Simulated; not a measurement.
# Straining MnPd

Theory: DFT PBE, scalar-relativistic, plane waves, PAW. Run with 420 eV cutoff, 14×14×14 k-mesh, Gaussian smearing of 0.10 eV, collinear spin.

The relaxed crystal:

```xyz
2
Lattice="3.1236 0.0000 0.0000 0.0000 3.1236 0.0000 0.0000 0.0000 3.1236" Properties=species:S:1:pos:R:3 pbc="T T T"
Mn    0.0000    0.0000    0.0000
Pd    1.5618    1.5618    1.5618
```

Deformation: shear that moves c along a by the strain times its height over the a-b plane, the cell held and the atoms relaxed, all within the symmetry that the strain leaves. Energies are extrapolated to zero smearing. Stress is positive in compression, on the Cartesian axes of the cell above.

| strain (%) | ΔE (meV/atom) | a (Å) | b (Å) | c (Å) | σxx (GPa) | σyy (GPa) | σzz (GPa) | σyz (GPa) | σxz (GPa) | σxy (GPa) | moment (μB/cell) |
| --- | --- | --- | --- | --- | --- | --- | --- | --- | --- | --- | --- |
| +0.0 | 0.0 | 3.124 | 3.124 | 3.124 | -0.02 | -0.02 | -0.02 | 0.00 | 0.00 | 0.00 | 4.50 |
| +1.0 | 0.4 | 3.124 | 3.124 | 3.124 | -0.02 | 0.00 | -0.01 | 0.00 | -0.81 | 0.00 | 4.50 |
| +2.0 | 1.6 | 3.124 | 3.124 | 3.124 | -0.03 | 0.06 | 0.03 | 0.00 | -1.62 | 0.00 | 4.49 |
| +3.0 | 3.5 | 3.124 | 3.124 | 3.125 | -0.04 | 0.15 | 0.09 | 0.00 | -2.44 | 0.00 | 4.49 |
| +4.0 | 6.3 | 3.124 | 3.124 | 3.126 | -0.05 | 0.25 | 0.20 | 0.00 | -3.25 | 0.00 | 4.49 |
| +6.0 | 14.1 | 3.124 | 3.124 | 3.129 | -0.06 | 0.54 | 0.51 | 0.00 | -4.89 | 0.00 | 4.48 |

Cost: 6 of the runs behind this (PBE single point; inputs of 2 atoms) took 18 s to 1.7 min of wall time each (median 73 s), on one thread (processor not recorded). The program was a development build.
